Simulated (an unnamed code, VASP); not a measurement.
One calculation of CuO, two programs

Contents of INCAR:

```
SYSTEM = CuO
ALGO     = Normal         ! electronic algorithm
EDIFF    = 1E-6           ! SCF threshold, eV
ENCUT    = 520            ! plane-wave cutoff, eV
GGA      = PE             ! functional
ISIF     = 2              ! what is computed and relaxed
ISMEAR   = 0              ! smearing method
LASPH    = .TRUE.         ! aspherical terms in the spheres
LCHARG   = .FALSE.        ! write CHGCAR
LREAL    = .FALSE.        ! projectors in reciprocal space
LWAVE    = .FALSE.        ! write WAVECAR
NBANDS   = 16             ! bands
NELM     = 60             ! most SCF steps
PREC     = Accurate       ! precision mode
SIGMA    = 0.15           ! smearing width, eV
```

Contents of KPOINTS:

```
k-points
0
G
  20 20 20
  0 0 0
```

POSCAR

```
CuO
1.0
    0.0000000000      2.1165600000      2.1165600000
    2.1165600000      0.0000000000      2.1165600000
    2.1165600000      2.1165600000      0.0000000000
Cu O
1 1
Direct
    0.0000000000      0.0000000000      0.0000000000
    0.5000000000      0.5000000000      0.5000000000
```

Input for the unnamed code:

```yaml
crystal:
  lattice:
    - [0.0, 2.11656, 2.11656]
    - [2.11656, 0.0, 2.11656]
    - [2.11656, 2.11656, 0.0]
  atoms:
    - { symbol: Cu, position: [0.0, 0.0, 0.0] }
    - { symbol: O, position: [0.5, 0.5, 0.5] }
basis:
  ecutwfc: 420
kpoints:
  mp_grid: { grid: [20, 20, 20] }
hamiltonian:
  xc: pbe
scf:
  occupations: { method: gaussian, width: 0.15 }
output:
  forces: true
  stress: true
  eigenvalues: true
```

Measurements of this composition are mostly on another form, of space group No. 15.

Alike in both runs: task single point; functional PBE; k mesh 20 × 20 × 20; occupations gaussian, width 0.15 eV; no spin polarisation.

```csv
,VASP,unnamed code
version,VASP 6.6.1,unnamed code
potentials or method,"VASP PAW PBE potentials, release 64 (Cu, O)","scalar-relativistic, plane waves, PAW"
plane-wave cutoff (eV),520,420
valence electrons in the cell,17,25
```

|  | VASP | unnamed code | unnamed code less VASP |
| --- | --- | --- | --- |
| gap on the k mesh at the Fermi level (eV) | none | none | - |
| pressure (GPa) | 1.7 | 1.5 | -0.26 |

A gap of «none» marks a metal or a gap that the smearing closes. The two sets of potentials don't hold the same shells in valence.

Caveats: an odd number of electrons without spin polarisation forces a metal; a magnetic or distorted state may lie lower; the run has no spin polarisation; semilocal functionals often make such compounds metallic where correlation or magnetic order opens a gap, which also shifts bond lengths.
